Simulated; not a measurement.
# CdTe (P1): convergence with smearing width

Aim: find how far smearing width must go before the results for CdTe settle, at r2SCAN. This setting moves, with any that are tied to it; all else stays.

Program: an electronic-structure code. These are calculated values, not measurements. Logs are shortened: lines on timing, memory, paths and dates and some standing lists are left out, and cuts for length are marked.

### 1 The cell of the first run

The typed cell holds 4 atoms: a = 4.633 Å, b = 4.633 Å, c = 7.602 Å, α = 90.00°, β = 90.00°, γ = 120.00°.

The cell comes from a database or a generator and needn't be the stable form of this composition.

The cell isn't the ideal one: atoms moved at random, drawn with an rms of 0.05 Å.

### 2 With smearing width 0.3 eV

input.yaml

```yaml
crystal:
  lattice:
    - [4.6332671542, 0.0, 0.0]
    - [-2.3166335771, 4.012527058, 0.0]
    - [0.0, 0.0, 7.60243218]
  atoms:
    - { symbol: Te, position: [0.660624, 0.333621, 0.871283] }
    - { symbol: Te, position: [0.333171, 0.665594, 0.375249] }
    - { symbol: Cd, position: [0.672465, 0.323687, 0.503089] }
    - { symbol: Cd, position: [0.333442, 0.674656, -0.001161] }
hamiltonian:
  xc: r2scan
  pseudopotentials: { kind: paw }
kpoints:
  mp_grid: { grid: [5, 5, 3] }
scf:
  occupations: { method: cold, width: 0.3 }
output:
  forces: true
  stress: true
  eigenvalues: true
```

Potentials or basis: built-in PAW.

The run is started by

```sh
$ dft run input.yaml --threads 2 --pin off --max-ram 5632MiB --backend cpu --events-out ev --progress --plain --runs-dir out
```

Wall time 27 s (2 threads of Arm Neoverse V1, shared host); peak memory 0.72 GiB.

Results:

```yaml
Free_energy: -30528.2413 eV
Pressure: 0.0 GPa
Largest_force: 0.269 eV/Å
Band_gap_on_the_k_mesh: 1.17 eV, direct
```

### 3 With smearing width 0.2 eV

Changes to input.yaml since step 2:

```diff
@@ -16,3 +16,3 @@
 scf:
-  occupations: { method: cold, width: 0.3 }
+  occupations: { method: cold, width: 0.2 }
 output:
```

Potentials or basis: built-in PAW.

The run is started by

```sh
$ dft run input.yaml --threads 2 --pin off --max-ram 5632MiB --backend cpu --events-out ev --progress --plain --runs-dir out
```

It took 27 s on 2 threads of Arm Neoverse V1, shared host; peak memory 0.72 GiB.

What came out:

| Property | Result |
| --- | --- |
| Free energy | -30528.2413 eV |
| Pressure | 0.0 GPa |
| Largest force | 0.269 eV/Å |
| Band gap on the k mesh | 1.17 eV, direct |

### 4 With smearing width 0.15 eV

Changes to input.yaml since step 3:

```diff
@@ -16,3 +16,3 @@
 scf:
-  occupations: { method: cold, width: 0.2 }
+  occupations: { method: cold, width: 0.15 }
 output:
```

The run is started by

```sh
$ dft run input.yaml --threads 2 --pin off --max-ram 5632MiB --backend cpu --events-out ev --progress --plain --runs-dir out
```

Run time: 22 s. Hardware: 2 threads of Arm Neoverse V1, shared host; peak memory 0.73 GiB.

What came out:

```yaml
Free_energy: -30528.2413 eV
Pressure: 0.0 GPa
Largest_force: 0.269 eV/Å
Band_gap_on_the_k_mesh: 1.17 eV, direct
```

### 5 With smearing width 0.1 eV

Changes to input.yaml since step 4:

```diff
@@ -16,3 +16,3 @@
 scf:
-  occupations: { method: cold, width: 0.15 }
+  occupations: { method: cold, width: 0.1 }
 output:
```

The run is started by

```sh
$ dft run input.yaml --threads 2 --pin off --max-ram 5632MiB --backend cpu --events-out ev --progress --plain --runs-dir out
```

Run time: 22 s. Hardware: 2 threads of Arm Neoverse V1, shared host; peak memory 0.73 GiB.

Results:

* Free energy: -30528.2413 eV
* Pressure: 0.0 GPa
* Largest force: 0.269 eV/Å
* Band gap on the k mesh: 1.17 eV, direct

### 6 With smearing width 0.05 eV

Changes to input.yaml since step 5:

```diff
@@ -16,3 +16,3 @@
 scf:
-  occupations: { method: cold, width: 0.1 }
+  occupations: { method: cold, width: 0.05 }
 output:
```

Potentials or basis: built-in PAW.

The run is started by

```sh
$ dft run input.yaml --threads 2 --pin off --max-ram 5632MiB --backend cpu --events-out ev --progress --plain --runs-dir out
```

Wall time 22 s (2 threads of Arm Neoverse V1, shared host); peak memory 0.73 GiB.

The run converged. Its results:

```
Free energy            : -30528.2413 eV
Pressure               : 0.0 GPa
Largest force          : 0.269 eV/Å
Band gap on the k mesh : 1.17 eV, direct
```

### 7 With smearing width 0.025 eV

Changes to input.yaml since step 6:

```diff
@@ -16,3 +16,3 @@
 scf:
-  occupations: { method: cold, width: 0.05 }
+  occupations: { method: cold, width: 0.025 }
 output:
```

The run is started by

```sh
$ dft run input.yaml --threads 2 --pin off --max-ram 5632MiB --backend cpu --events-out ev --progress --plain --runs-dir out
```

Wall time 23 s (2 threads of Arm Neoverse V1, shared host); peak memory 0.73 GiB.

The run converged. Its results:

```
Free energy            : -30528.2413 eV
Pressure               : 0.0 GPa
Largest force          : 0.269 eV/Å
Band gap on the k mesh : 1.17 eV, direct
```

### 8 With smearing width 0.01 eV

Changes to input.yaml since step 7:

```diff
@@ -16,3 +16,3 @@
 scf:
-  occupations: { method: cold, width: 0.025 }
+  occupations: { method: cold, width: 0.01 }
 output:
```

The run is started by

```sh
$ dft run input.yaml --threads 2 --pin off --max-ram 5632MiB --backend cpu --events-out ev --progress --plain --runs-dir out
```

It took 22 s on 2 threads of Arm Neoverse V1, shared host; peak memory 0.73 GiB.

Results (log left out):

```
Free energy            : -30528.2413 eV
Pressure               : 0.0 GPa
Largest force          : 0.269 eV/Å
Band gap on the k mesh : 1.17 eV, direct
```

### 9 With smearing width 0.005 eV

Changes to input.yaml since step 8:

```diff
@@ -16,3 +16,3 @@
 scf:
-  occupations: { method: cold, width: 0.01 }
+  occupations: { method: cold, width: 0.005 }
 output:
```

Potentials or basis: built-in PAW.

The run is started by

```sh
$ dft run input.yaml --threads 2 --pin off --max-ram 5632MiB --backend cpu --events-out ev --progress --plain --runs-dir out
```

The log of the run:

```text
Warning: RAYON_NUM_THREADS=2 ignored (pool sized by the plan → 2); use --threads N
Engine: dft, aarch64-unknown-linux-gnu
Pseudopotentials: kind: paw
Pseudopotential: Te, paw, valence charge 16, recommended cutoff 500 eV (meta_gga), Te.paw
Pseudopotential: Cd, paw, valence charge 20, recommended cutoff 500 eV (meta_gga), Cd.paw
Functional definition: r2SCAN
  parameter k0 = 0.174
  parameter k1 = 0.065
  parameter a1 = 4.9479
  exchange = r2scan_x(k0 = k0, k1 = k1, a1 = a1)
  correlation = r2scan_c
Crystal: 4 atoms, lattice volume = 141.338 Å³
Basis set: ecut = 500 eV, 3633 PW (Γ), exchange–correlation on 144×144×240 points (64 copies of the dense FFT grid, shifted against one another)
Bands: 44, of which v1, the nominal top of the filled ones, is band 36 counted from 1 (35 counted from 0)
Symmetry: 1 space group operations
Space group: P1 (ITA 1), of the structure as read, at distance tolerance 5.2e-5 Å
k-points: 38 of 75 (time reversal used)
Non-local potential: Te, projectors of the file, l = 0: 2, l = 1: 2, l = 2: 2, l = 3: 2
Non-local potential: Cd, projectors of the file, l = 0: 3, l = 1: 2, l = 2: 2, l = 3: 1
PAW form: soft (Blöchl's): semilocal exchange-correlation on the pseudo side does not see the compensation charge
PAW frozen core: Te, regenerated for the run's functional (the file was generated under x = pbe(κ = 0.804, μ = 0.2195149727645171), c = pbe(β = 0.06672455060314922))
PAW frozen core: Cd, regenerated for the run's functional (the file was generated under x = pbe(κ = 0.804, μ = 0.2195149727645171), c = pbe(β = 0.06672455060314922))
PAW one-centre angular grid: Te, 590 points (default); XC on 160 Gauss nodes
PAW one-centre angular grid: Cd, 590 points (default); XC on 160 Gauss nodes
Initial density: superposition of atomic densities (neutral atoms: chi_scale 0, normalization atom), corrected by the library's trained network
Initial wavefunctions: pseudopotential atomic-orbital guess
Functional: x = r2scan, c = r2scan; τ floored in thin density (d = 2e-4 eV/Å³)
SCF iter   1: F=—  HF=-30528.227098 eV  |F-HF|=—  |Δ(HF+E_count)|=         —  Δρ=4.47e-3  dr2=1.66e-2  dr2_τ=2.16e-2  ethr=1.77e-3  ⟨swp⟩=7.7  Hψ=6902  notcnv=0
preconditioner: auto → Resta (q_TF=auto, 2.438 Å⁻¹)  ε∞=3.5  [insulator: Δε(μ)=1.123 eV  Ē_g=11.915 eV  σ=0.005 eV  W_gap=1.00  n_scr=34 (ndim 8)  ℏωp=18.7 eV  f_vac=0.199  D(μ)=0.00/eV (n_scr^D=0)  ε∞_Penn≈3.5]
SCF iter   2: F=—  HF=-30528.238850 eV  |F-HF|=—  |Δ(HF+E_count)|=   1.18e-2  S|Δr|=    0.00e0  Δρ=2.42e-3  dr2=3.97e-3  dr2_τ=7.66e-4  ethr=2.31e-5  ⟨swp⟩=3.0  Hψ=3045  notcnv=0  defer=111
SCF iter   3: F=—  HF=-30528.241051 eV  |F-HF|=—  |Δ(HF+E_count)|=   2.20e-3  S|Δr|=    0.00e0  Δρ=6.04e-4  dr2=5.09e-4  dr2_τ=1.35e-5  ethr=5.52e-6  ⟨swp⟩=3.0  Hψ=3448  notcnv=0  defer=73
automatic band count: iteration 3 solves 43 bands in place of 44: the levels show a gap, and the empty bands left out lie too high to hold charge; the band table lists the bands solved (type scf.n_extra_bands for more)
SCF iter   4: F=—  HF=-30528.241284 eV  |F-HF|=—  |Δ(HF+E_count)|=   2.32e-4  S|Δr|=    0.00e0  Δρ=1.29e-4  dr2=4.14e-5  dr2_τ=1.58e-6  ethr=7.07e-7  ⟨swp⟩=2.1  Hψ=2783  notcnv=0  defer=73
SCF iter   5: F=—  HF=-30528.241274 eV  |F-HF|=—  |Δ(HF+E_count)|=   9.49e-6  S|Δr|=    0.00e0  Δρ=5.52e-5  dr2=5.18e-6  dr2_τ=1.73e-7  ethr=5.75e-8  ⟨swp⟩=2.0  Hψ=2625  notcnv=0  defer=73
SCF iter   6: F=—  HF=-30528.241278 eV  |F-HF|=—  |Δ(HF+E_count)|=   4.05e-6  S|Δr|=    0.00e0  Δρ=1.09e-5  dr2=2.82e-7  dr2_τ=4.72e-9  ethr=7.19e-9  ⟨swp⟩=2.0  Hψ=2245  notcnv=0  defer=73
SCF iter   7: F=-30528.241279 eV  HF=-30528.241279 eV  |F-HF|=5.46e-9  |Δ(HF+E_count)|=   2.78e-7  S|Δr|=    0.00e0  Δρ=3.37e-6  dr2=1.69e-8  dr2_τ=5.78e-10  ethr=1.39e-10  ⟨swp⟩=9.6  Hψ=6792  notcnv=0
SCF 1 converged in 7 iterations: F = -30528.241279 eV  dr2 = 1.69e-8
SCF converged after 7 iterations
Stability not checked: this state was not tested for a lower state beside it, because cold or Methfessel-Paxton smearing, or corrected tetrahedra, fill the levels in a way that the test cannot read (fill_not_monotonic; see scf.lower_state_search)
Free energy (F): -30528.241279 eV
Harris-Foulkes:  -30528.241279 eV  (|F-HF|=5.46e-9)
Internal energy: -30528.241279 eV  (E = F + TS)
E sigma→0 (E₀):  -30528.241279 eV
Fermi energy:    7.328728 eV
Step filling:    the computed levels leave a gap of 1.1673 eV = 233.5 smearing widths at the electron count; against every level under it full and every level over it empty, smearing changes F+E_penalty+E_count by +0.00e0 meV and its σ→0 estimate by +0.00e0 meV
--- Per-component energies (eV) ---
  E_band       = -1685.141958
  E_kinetic    = 1370.535906
  E_local      = -11030.647470  (includes V_loc(G=0)·N_el)
  E_nonlocal   = -551.265112
  E_hartree    = 5549.721848
  E_xc         = -566.397510
  E_vxc        = -714.470889  (∫ρ·V_xc dr)
  E_paw        = -17586.128511  (= ΣΔE_a)
  E_vpaw       = -1907.167066  (= ΣTr[D̂ρ^β])
  E_aug_tail   = -0.000064  (compensation charges beyond the density's cutoff)
  E_vtau       = 48.428914  (kinetic-family band-sum trace: ∫τ·v_τ [+ j·A + Jᵃ·Aᵃ] dr)
  E_ewald      = -7713.500537
  E_core_change = -0.559830  (= ΣΔE_core)
  E_smearing   = -0.000000  (= −TS)
  E_closure    = 0.000000  (closes the sum)
  Σ components = -30528.241279   (vs F -30528.241279, Δ=0.00e0)
--- Forces (eV/Å), atoms counted from 1 ---
  atom   1  Te     0.05317538     0.12087071     0.21250472
  atom   2  Te     0.15553185    -0.12225091    -0.10290257
  atom   3  Cd    -0.16031393     0.11836417    -0.18007092
  atom   4  Cd    -0.04838410    -0.11698436     0.07046039
  max |Σ_I F_I| component: 9.20e-6 eV/Å
--- Stress (GPa, compression-positive) ---
       -0.361203       0.113607      -0.203733
        0.113607       0.228048       0.012401
       -0.203733       0.012401       0.153378
  P = ⅓ Tr σ = 0.0067 GPa (0.067 kbar)
--- Band table (eV; the first three rows and the last of 38) ---
  k-point 0: bands = ["-98.1913", "-98.1652", "-58.3450", "-58.3441", "-58.3424", "-58.3195", "-58.3180", "-58.3154", "-30.0249", "-30.0200", "-30.0137", "-30.0078", "-30.0059", "-29.9577", "-29.9563", "-29.9438", "-29.9406", "-29.9388", "-4.6237", "-4.2370", "-1.7983", "-1.7939", "-1.7722", "-1.7343", "-1.7166", "-1.5594", "-1.5575", "-1.5254", "-1.5222", "-1.1912", "2.3881", "5.9037", "5.9932", "6.6249", "6.6905", "6.7415", "7.9089", "8.7710", "11.6459", "11.7610", "11.9350", "12.8451", "12.9500"]
  k-point 1: bands = ["-98.1912", "-98.1652", "-58.3450", "-58.3441", "-58.3424", "-58.3195", "-58.3180", "-58.3154", "-30.0249", "-30.0200", "-30.0137", "-30.0078", "-30.0059", "-29.9577", "-29.9563", "-29.9438", "-29.9406", "-29.9388", "-4.5321", "-4.3205", "-1.7852", "-1.7690", "-1.7490", "-1.7312", "-1.7070", "-1.5528", "-1.5515", "-1.5280", "-1.5268", "-1.4335", "3.2091", "5.0167", "6.0798", "6.1574", "6.4772", "6.5408", "8.9694", "9.0589", "11.7300", "11.8468", "11.9512", "12.4186", "12.5225"]
  k-point 2: bands = ["-98.1912", "-98.1652", "-58.3450", "-58.3441", "-58.3424", "-58.3195", "-58.3180", "-58.3154", "-30.0248", "-30.0201", "-30.0136", "-30.0078", "-30.0058", "-29.9576", "-29.9563", "-29.9437", "-29.9405", "-29.9387", "-4.5060", "-4.1876", "-1.7714", "-1.7483", "-1.7137", "-1.6960", "-1.6734", "-1.5694", "-1.5570", "-1.5358", "-1.5199", "-1.1128", "2.5615", "4.6143", "5.0323", "5.5653", "6.3133", "6.4692", "9.2009", "9.7664", "11.3507", "12.0415", "12.1484", "13.0783", "13.4085"]
  k-point 37: bands = ["-98.1912", "-98.1652", "-58.3451", "-58.3441", "-58.3424", "-58.3195", "-58.3180", "-58.3154", "-30.0248", "-30.0199", "-30.0138", "-30.0077", "-30.0057", "-29.9576", "-29.9563", "-29.9438", "-29.9403", "-29.9387", "-4.3020", "-4.1692", "-1.7345", "-1.7218", "-1.6944", "-1.6805", "-1.5812", "-1.5713", "-1.5409", "-1.5268", "-1.3491", "-1.1462", "2.8864", "3.3675", "4.8200", "4.8607", "5.4052", "5.8039", "9.8290", "10.4739", "11.5745", "11.6646", "12.4511", "12.5044", "13.2668"]
```

Run time: 22 s. Hardware: 2 threads of Arm Neoverse V1, shared host; peak memory 0.73 GiB.

What came out:

| Property | Result |
| --- | --- |
| Free energy | -30528.2413 eV |
| Pressure | 0.0 GPa |
| Largest force | 0.269 eV/Å |
| Band gap on the k mesh | 1.17 eV, direct |

### 10 The series at a glance

| smearing width | energy less the tightest run, at zero smearing (meV/atom) | SCF cycles | CPU time (s) | peak memory (GiB) |
| --- | --- | --- | --- | --- |
| 0.3 eV | 0.00 | 9 | 53 | 0.72 |
| 0.2 eV | 0.00 | 9 | 53 | 0.72 |
| 0.15 eV | 0.00 | 7 | 43 | 0.73 |
| 0.1 eV | 0.00 | 7 | 43 | 0.73 |
| 0.05 eV | 0.00 | 7 | 43 | 0.73 |
| 0.025 eV | 0.00 | 7 | 45 | 0.73 |
| 0.01 eV | 0.00 | 7 | 43 | 0.73 |
| 0.005 eV | 0.00 | 7 | 43 | 0.73 |

Against the tightest run, the energy stays within 1 meV/atom from 0.3 eV on. The tightest run that finished is the yardstick and may itself not be fully converged.

Caveats: odd divisions of the mesh miss points on the zone boundary, where band edges often lie, so the gap on the mesh can be too wide; spin-orbit coupling is left out, which moves the levels of the heavy elements; the PAW data sets come from PBE, with cores solved anew for the run's functional, which leaves a small shift of forces and pressure.
